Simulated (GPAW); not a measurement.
Wanted: an ASE script for a GPAW 26.7.0 run.

- Task: band structure
- Functional: PBEsol
- Potentials or basis: PAW data sets generated in the run's folder for this functional
- Cutoff: 800 eV
- Basis: pw
- k mesh: 8 × 8 × 6
- Occupations: fermi-dirac, width 0.05 eV
- Spin: collinear spin, ferromagnetic start
- Starting moments: [3.0, 0.0, 0.0] μB
- Hubbard terms: Cr d U = 8 eV
- Maxiter: 150
- Band path: GMKGALHA,LM,KH
- Band points: 60

CrB2:

```xyz
3
Lattice="2.9700 0.0000 0.0000 -1.4850 2.5721 0.0000 0.0000 0.0000 3.0700" Properties=species:S:1:pos:R:3 pbc="T T T"
Cr    0.0000    0.0000    0.0000
B     1.4850    0.8574    1.5350
B     0.0000    1.7147    1.5350
```

The input as run:

run.py

```python
from ase import Atoms
from ase.dft.bandgap import bandgap
from ase.io import write
from ase.units import GPa
from gpaw import GPAW, PW, setup_paths

setup_paths.insert(0, '.')

atoms = Atoms(['Cr', 'B', 'B'],
              cell=[[2.97, 0.0, 0.0],
                    [-1.485, 2.5720954492, 0.0],
                    [0.0, 0.0, 3.07]],
              scaled_positions=[[0.0, 0.0, 0.0],
                                [0.6666666667, 0.3333333333, 0.5],
                                [0.3333333333, 0.6666666667, 0.5]],
              pbc=True)
atoms.set_initial_magnetic_moments([3.0, 0.0, 0.0])

calc = GPAW(mode=PW(800),
            xc='PBEsol',
            kpts={'size': (8, 8, 6), 'gamma': True},
            occupations={'name': 'fermi-dirac', 'width': 0.05},
            setups={'Cr': ':d,8.0'},
            nbands=16,
            convergence={'density': 1e-05, 'energy': 1e-05},
            maxiter=150,
            txt='gpaw.txt')
atoms.calc = calc
energy = atoms.get_potential_energy()
forces = atoms.get_forces()
stress = atoms.get_stress()
calc.write('gs.gpw')
write('result.traj', atoms)
print(f'Energy: {energy:.6f} eV')
print('Forces (eV/A):')
print(forces.round(4))
print('Stress (GPa):', (stress / GPa).round(3))
print('Moments:', calc.get_magnetic_moments().round(3))
print('Fermi level:', round(calc.get_fermi_level(), 4), 'eV')
print(f'Gap: {bandgap(calc)[0]:.4f} eV, direct: {bandgap(calc, direct=True)[0]:.4f} eV')

path = atoms.cell.bandpath('GMKGALHA,LM,KH', npoints=60, eps=1e-4)
bs_calc = calc.fixed_density(kpts=path, symmetry='off', nbands=25,
                             convergence={'bands': 'CBM+6.0', 'eigenstates': 1e-6}, txt='bands.txt')
bs = bs_calc.band_structure()
bs.write('bs.json')
print(f'Gap on the path: {bandgap(bs_calc)[0]:.4f} eV')
```

Potentials or basis: PAW data sets generated in the run's folder for this functional, pw.

Launch:

```bash
$ gpaw-setup -f PBEsol B Cr
$ OMP_NUM_THREADS=1 python run.py
```

Results of the run:

The pressure is 37.7 GPa and the band gap along the path is none (metal or under the smearing width). The net moment is 3.23 μB per cell and the site moments are Cr +3.45; B -0.07 μB.

Caveat: the pressure on the cell as given is tens of GPa; a cell with one magnetic atom can't hold antiferromagnetic order, which such compounds often take; the U is typed as a test and isn't derived for this compound.

Run time: 74 s on 1 thread of Arm Neoverse V1, with other jobs on the host, peak memory 0.28 GiB.
